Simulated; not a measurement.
Input and command of a plane-wave DFT calculation:

```yaml
crystal:
  lattice:
    - [3.1334960163, 0.0, -3.1334960163]
    - [-3.1334960163, -3.1334960163, 0.0]
    - [-3.1334960163, 3.1334960163, -3.1334960163]
  atoms:
    - { symbol: Mo, position: [0.3333333333, 0.6666666667, 0.6666666667] }
    - { symbol: Mo, position: [0.6666666667, 0.3333333333, 0.8333333333] }
    - { symbol: W, position: [0.3333333333, 0.6666666667, 0.1666666667] }
    - { symbol: Mo, position: [0.6666666667, 0.3333333333, 0.3333333333] }
    - { symbol: Mo, position: [0.0, 0.0, 0.5] }
    - { symbol: Mo, position: [0.0, 0.0, 0.0] }
basis:
  ecutwfc: 420
kpoints:
  mp_grid: { grid: [12, 12, 8] }
hamiltonian:
  xc: pbesol
scf:
  occupations: { method: gaussian, width: 0.1 }
output:
  forces: true
  stress: true
  eigenvalues: true
relax:
  adjacent_minimum: "off"
  f_tol: 0.015
  max_steps: 60
  cell: { stress_tol: 0.15 }
```

```bash
dft run input.yaml --threads 1 --pin off --max-ram 2560MiB --backend cpu --events-out ev --progress --plain --runs-dir out
```

Processor: Intel(R) Xeon(R) 6975P-C (Granite Rapids), 1 thread, on a host shared with other jobs.

How long does it run, and how much memory does it take?

About 60 s on 1 thread of Intel(R) Xeon(R) 6975P-C (Granite Rapids), on a shared host, peak memory 0.75 GiB. It solves 51 bands at 131 k points (the mesh reduced by the symmetry that the task leaves, which can be less than the crystal's) with about 1837 plane waves (on the last cell), in 24 SCF iterations over 4 ionic steps.
